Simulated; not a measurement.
## HgI: one input, then a changed one

The cell is COD entry 1011078, as deposited and not checked against the literature; nothing was relaxed. It is an old determination, and later ones may differ.

First run: DFT, PBE, all-electron PAW with datasets made for the crystal, scalar-relativistic.

Command: `dft run input.yaml --threads 1 --pin off --max-ram 4096MiB --backend cpu --events-out ev --progress --plain --runs-dir out` The run took 42 s on 1 thread of Arm Neoverse V2, on a shared host, peak memory 0.77 GiB.

```yaml
crystal:
  lattice:
    - [-2.46, 2.46, 5.805]
    - [2.46, -2.46, 5.805]
    - [2.46, 2.46, -5.805]
  atoms:
    - { symbol: Hg, position: [0.116, 0.116, 0.0] }
    - { symbol: Hg, position: [0.884, 0.884, 0.0] }
    - { symbol: I, position: [0.347, 0.347, 0.0] }
    - { symbol: I, position: [0.653, 0.653, 0.0] }
kpoints:
  mp_grid: { grid: [8, 8, 8] }
  band_path:
    path:
      - [0.0, 0.0, 0.0]
      - [0.0, 0.0, 0.5]
      - [0.25, 0.25, 0.25]
      - [0.0, 0.5, 0.0]
      - [0.0, 0.0, 0.0]
      - [0.5, 0.5, -0.5]
      - [0.2948958062, 0.7051041938, -0.2948958062]
      - [-0.2948958062, 0.2948958062, 0.2948958062]
      - [0.0, 0.0, 0.0]
    npoints: 8
scf:
  occupations: { method: fermi_dirac, width: 0.02 }
hamiltonian:
  xc: pbe
  pseudopotentials: { kind: all_electron, datasets: crystal }
output:
  forces: true
  stress: true
  eigenvalues: true
  efg: { contact_densities: true }
```

Result: converged; pressure 2.57 GPa; largest force 0.951 eV/Å; gap on the k mesh 1.61 eV; 9 SCF iterations.

Spin–orbit coupling is left out, though it moves levels of the heavy atoms by tenths of an eV or more.

A second run of a changed input logged this at its end:

```
Error: YAML parse error: `scf.occupations.method` is required: fixed only where the cell keeps a band gap throughout the run, explicit beside scf.occupations.values (under evaluate: without them), else a smearing such as fermi_dirac (scf.occupations.width is optional; its entry in the input reference gives the default)
```

Problem. What was wrong with the input?

Solution. No occupation method, by this change (others could give a like log):
```diff
@@ -24,5 +24,5 @@
     npoints: 8
 scf:
-  occupations: { method: fermi_dirac, width: 0.02 }
+  max_iter: 50
 hamiltonian:
   xc: pbe
```
